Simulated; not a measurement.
**ReSe2: single point with PBE**

The system is ReSe2.

```
CELL_PARAMETERS angstrom
6.60650 0.00000 0.00000
-3.25054 5.88107 0.00000
-1.73319 -1.20207 6.38798
ATOMIC_POSITIONS crystal
Re 0.25260 0.69730 0.50570
Re 0.74740 0.30270 0.49430
Re 0.69620 0.69800 0.50630
Re 0.30380 0.30200 0.49370
Se 0.01070 0.87790 0.29110
Se 0.98930 0.12210 0.70890
Se 0.01700 0.63800 0.77800
Se 0.98300 0.36200 0.22200
Se 0.51250 0.64000 0.77720
Se 0.48750 0.36000 0.22280
Se 0.51070 0.87790 0.29110
Se 0.48930 0.12210 0.70890
```

```
Program             : unnamed code
Task                : single point
Functional          : PBE
Potentials or basis : built-in PAW
Cutoff              : 420 eV (not typed: the program's choice for these potentials)
k mesh              : 4 × 4 × 3
Occupations         : fermi-dirac, width 0.05 eV
Spin                : no spin polarisation
```

| Item | Value |
| --- | --- |
| Pressure | 7.3 GPa |
| Largest force | 2.955 eV/Å |
| Band gap on the k mesh | 0.71 eV, indirect (least direct gap 0.90 eV) |

Forces in eV/Å, atoms in the order of the input:
```
Re  -1.259 -0.954 -0.964
Re   1.259  0.954  0.964
Re   1.550  0.943  0.169
Re  -1.550 -0.943 -0.169
Se   0.143 -0.563  0.403
Se  -0.143  0.563 -0.403
Se  -0.304  0.534 -0.765
Se   0.304 -0.534  0.765
Se   0.622 -0.966  2.722
Se  -0.622  0.966 -2.722
Se  -0.401  1.431 -1.735
Se   0.401 -1.431  1.735
```

Stress tensor (GPa, compression positive):
```
 5.39 -1.19  1.29
-1.19  7.35 -2.65
 1.29 -2.65  9.21
```

Levels at points of the mesh, in eV from the valence-band top:
| k point | band 90 | band 91 | band 92 | band 93 | band 94 | band 95 | band 96 | band 97 | band 98 | band 99 |
| --- | --- | --- | --- | --- | --- | --- | --- | --- | --- | --- |
| (0.00, 0.00, 0.00) | -1.23 | -0.93 | -0.34 | -0.23 | -0.18 | 1.07 | 1.43 | 1.44 | 1.65 | 1.83 |
| (0.00, -0.50, 0.00) | -1.67 | -1.42 | -1.05 | -0.66 | -0.23 | 1.11 | 1.12 | 1.31 | 1.59 | 1.62 |
| (-0.50, 0.00, 0.00) | -1.41 | -1.22 | -1.15 | -0.63 | -0.20 | 0.95 | 1.11 | 1.21 | 1.39 | 1.60 |
| (-0.50, -0.50, 0.00) | -1.40 | -0.95 | -0.86 | -0.82 | -0.49 | 0.71 | 1.14 | 1.34 | 1.39 | 1.77 |

It took 21 s on 2 threads of Arm Neoverse V1, on a shared host, peak memory 0.92 GiB.

Caveat: odd divisions of the mesh miss points on the zone boundary, where band edges often lie, so the gap on the mesh can be too wide; spin-orbit coupling is left out, which moves the levels of the heavy elements; forces of over 1 eV/Å show positions far from the minimum, so gaps and moduli don't describe the material at rest. A k mesh can miss the band edges.
